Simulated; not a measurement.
Set up this calculation, as the native input.

```
Task                : single point
Functional          : PBE
Potentials or basis : built-in PAW
Cutoff              : 420 eV (not typed: the program's choice for these potentials)
k mesh              : 7 × 7 × 4
Occupations         : gaussian, width 0.03 eV
Spin                : no spin polarisation
```

Crystal: MgTe.

```
CELL_PARAMETERS angstrom
4.52000 0.00000 0.00000
-2.26000 3.91443 0.00000
0.00000 0.00000 7.33000
ATOMIC_POSITIONS crystal
Te 0.66667 0.33333 0.88500
Te 0.33333 0.66667 0.38500
Mg 0.66667 0.33333 0.50000
Mg 0.33333 0.66667 0.00000
```

One way to write it, as run:

input.yaml

```yaml
crystal:
  lattice:
    - [4.52, 0.0, 0.0]
    - [-2.26, 3.9144348251, 0.0]
    - [0.0, 0.0, 7.33]
  atoms:
    - { symbol: Te, position: [0.6666666667, 0.3333333333, 0.885] }
    - { symbol: Te, position: [0.3333333333, 0.6666666667, 0.385] }
    - { symbol: Mg, position: [0.6666666667, 0.3333333333, 0.5] }
    - { symbol: Mg, position: [0.3333333333, 0.6666666667, 0.0] }
hamiltonian:
  xc: pbe
  pseudopotentials: { kind: paw }
kpoints:
  mp_grid: { grid: [7, 7, 4] }
scf:
  occupations: { method: gaussian, width: 0.03 }
output:
  forces: true
  stress: true
  eigenvalues: true
  write_density: true
  write_potential: true
  elf: true
  volumetric_format: npy
```

Potentials or basis: built-in PAW.

Command:

```sh
$ dft run input.yaml --threads 2 --pin off --max-ram 5632MiB --backend cpu --events-out ev --progress --plain --runs-dir out
```

Results of the run:

```json
{
 "Pressure": "2.4 GPa",
 "Largest force": "0.233 eV/Å",
 "Band gap on the k mesh": "2.56 eV, direct"
}
```

Caveat: odd divisions of the mesh miss points on the zone boundary, where band edges often lie, so the gap on the mesh can be too wide; spin-orbit coupling is left out, which moves the levels of the heavy elements.

Run time: 6.5 s on 2 threads of Arm Neoverse V2, with other jobs on the host, peak memory 0.38 GiB.
